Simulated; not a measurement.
KNbO3:

```
Nb K O
1.0
     3.99600    0.00000    0.00000
     0.00000    3.99600    0.00000
     0.00000    0.00000    4.06300
Nb K O
1 1 3
Direct
  0.50000 0.50000 0.50000
  0.00000 0.00000 0.01800
  0.00000 0.50000 0.54000
  0.50000 0.00000 0.54000
  0.50000 0.50000 0.04400
```

Measurements of this composition are mostly on another form, of space group No. 38.

Program: an electronic-structure code. Alike in all runs: cell as given.

Q: Order these runs on this cell by their band gap on the k mesh, lowest first.
A. level r2SCAN0+D3(BJ); potentials or basis SSSP efficiency PAW; spin off; k mesh 4 × 4 × 4; cutoff (eV) 816; smearing fermi-dirac 0.05 eV
B. level RPBE+D4+U; potentials or basis PseudoDojo stringent (PBE files); spin SOC, no magnetisation; U Nb d U = 2 eV; k mesh 7 × 7 × 7; cutoff (eV) 1252; smearing fermi-dirac 0.05 eV; double counting fll; hubbard projectors ortho-atomic (the default)
C. level RPBE; potentials or basis built-in PAW; spin off; k mesh 7 × 7 × 7; cutoff (eV) 420; smearing methfessel-paxton 0.025 eV

A: C (1.71 eV), B (1.92 eV), A (3.90 eV).

Caveats: odd divisions of the mesh miss points on the zone boundary, where band edges often lie, so the gap on the mesh can be too wide (some runs); the dispersion damping was fitted for another functional or another form of the correction (some runs).

A k mesh can miss the band edges, odd and even meshes differently.

Runs at the PBE level aren't shown here.

Timing: 3 timed runs behind this (inputs of 5 atoms) took 3.5 s to 2.8 min of wall time each, on 2 threads of Arm Neoverse V1. Of these: RPBE single point, 3.5 s; RPBE+D4+U single point with spin-orbit coupling, 1.9 min. Launch command: `dft run input.yaml --threads 2 --pin off --max-ram 5120MiB --backend cpu --events-out ev --progress --plain --runs-dir out`. This isn't a like-for-like benchmark. The hosts were shared with other jobs. The program was a development build.
